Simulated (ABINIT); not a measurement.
A run of ABINIT 10.8.3 (patched build):

File run.abi:

```
ndtset 7
getwfk -1
scalecart1 3*0.9795861087
scalecart2 3*0.9864848297
scalecart3 3*0.9932883884
scalecart4 3*1.0000000000
scalecart5 3*1.0066227096
scalecart6 3*1.0131594038
scalecart7 3*1.0196128224

pp_dirpath "./"
pseudos "Ag.GGA_PBE-JTH.xml, S.GGA_PBE-JTH.xml"

acell 8.3487839371 8.3487839371 8.3487839371
rprim
     0.0000000000     0.7071067812     0.7071067812
     0.7071067812     0.0000000000     0.7071067812
     0.7071067812     0.7071067812     0.0000000000
ntypat 2
znucl 47 16
natom 3
typat 1 1 2
xred
     0.2500000000     0.2500000000     0.2500000000
     0.7500000000     0.7500000000     0.7500000000
     0.0000000000     0.0000000000     0.0000000000

ecut 544.227725 eV
pawecutdg 40.0

kptopt 1
ngkpt 7 7 7
nshiftk 1
shiftk 0.0 0.0 0.0

ixc 14
vdw_xc 7

nband 18
occopt 3
tsmear 0.05 eV

nstep 100
tolvrs 1.0e-9

iomode 3
prtwf 1
prtden 0
prteig 0
prtebands 0
enunit 1
```

Potentials or basis: JTH PAW PBE v2.0.

The run is started by

```console
$ abinit run.abi > log 2>&1
```

Hardware: 1 thread of Arm Neoverse V1, on a shared host.

Task: Estimate the wall time of this run.

Result: Run time: 2.8 min on 1 thread of Arm Neoverse V1, on a shared host, peak memory 0.18 GiB. Counts: scf iterations 73, mpi ranks 1, k points 20, bands 18, plane waves 1673.
